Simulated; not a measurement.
A 4-atom cell of LiBr (P6_3mc) from a materials database, relaxed with r2SCAN, was run under altered settings. All numbers are computed, without spin polarisation but where a row says otherwise.

```yaml
crystal:
  lattice:
    - [4.15695, 0.00000, 0.00000]
    - [-2.07847, 3.60002, 0.00000]
    - [0.00000, 0.00000, 6.68918]
  atoms:
    - { symbol: Li, position: [0.66667, 0.33333, 0.87719] }
    - { symbol: Li, position: [0.33333, 0.66667, 0.37719] }
    - { symbol: Br, position: [0.66667, 0.33333, 0.49780] }
    - { symbol: Br, position: [0.33333, 0.66667, 0.99780] }
```

The base run's other keys:
```yaml
kpoints:
  mp_grid: { grid: [6, 6, 4] }
hamiltonian:
  xc: pbe
scf:
  occupations: { method: fixed }
  n_extra_bands: 5
```

It takes 6 iterations with 1949 plane waves at 420 eV and 21 k points, and leaves a mean stress of +0.51 GPa. The gap over this mesh is 4.976 eV. It ran on 4 threads of Intel(R) Xeon(R) Processor @ 2.50GHz (Skylake/Cascade Lake) (shared host).

Outcomes, with energy and stress as changes against the base:

| setting | outcome | ΔF (meV/atom) | Δ mean stress (GPa) | gap on the mesh (eV) | iterations | wall time |
| --- | --- | --- | --- | --- | --- | --- |
| scf.mixing.preconditioner: resta | converged | 0.0 | 0.00 | 4.976 | 6 | 1.7 s |
| accuracy: high | converged | 0.0 | 0.00 | 4.976 | 7 | 2.1 s |
| basis.ecutrho_ratio: 8 | converged | 0.0 | 0.00 | 4.976 | 6 | 2.1 s |
| hamiltonian.xc: r2scan (cutoff then 500 eV) | converged | – | -0.51 | 5.639 | 6 | 4 s |
| hamiltonian.pseudopotentials: nc (cutoff then 1034 eV) | converged | – | 0.00 | 4.974 | 7 | 4.2 s |
| scf.mixing.ndim: 30 | converged | 0.0 | 0.00 | 4.976 | 6 | 1.8 s |
| scf.occupations: fermi_dirac 0.05 | converged | 0.0 | 0.00 | 4.976 | 6 | 2 s |
| basis.ecutwfc: 350 | converged, warned | +0.6 | 0.00 | 4.978 | 6 | 1.6 s |
| basis.ecutwfc: 300 | converged, warned | +12.1 | -0.01 | 4.984 | 6 | 1.2 s |
| scf.occupations: methfessel_paxton 0.05 | converged | 0.0 | 0.00 | 4.976 | 5 | 1.9 s |
| kpoints.mp_grid.grid: [3, 3, 3] | converged | +5.7 | +0.11 | 4.973 | 6 | 1 s |

A dash marks a value that wasn't obtained or can't be compared. Stress is positive in compression. The base took 1.8 s.

- hamiltonian.xc: r2scan. The cutoff follows the functional, from 420 to 500 eV. The mean stress moves by -0.51 GPa and the gap on the mesh by +0.663 eV (to 5.639). It's another functional on the same cell, so totals aren't comparable.
- basis.ecutwfc: 350. 1473 plane waves in place of 1949. Energy, stress and gap stay within 1 meV an atom, 0.1 GPa and 0.005 eV of the base. Even this lower cutoff holds these numbers. Warned: cutoff below recommended.
- basis.ecutwfc: 300. 1165 plane waves in place of 1949. The free energy moves by +12.1 meV an atom, the mean stress by -0.01 GPa and the gap on the mesh by +0.007 eV (to 4.984). The basis is too small: these are errors of the cutoff. Warned: cutoff below recommended.
- kpoints.mp_grid.grid: [3, 3, 3]. The free energy moves by +5.7 meV an atom, the mean stress by +0.11 GPa and the gap on the mesh by -0.003 eV (to 4.973). The mesh is too coarse.

Within 1 meV an atom, 0.1 GPa and 0.005 eV of the base stay: scf.mixing.preconditioner: resta; accuracy: high; basis.ecutrho_ratio: 8; scf.mixing.ndim: 30; scf.occupations: fermi_dirac 0.05; basis.ecutwfc: 350; scf.occupations: methfessel_paxton 0.05.

The runs are scalar-relativistic, without spin-orbit coupling.
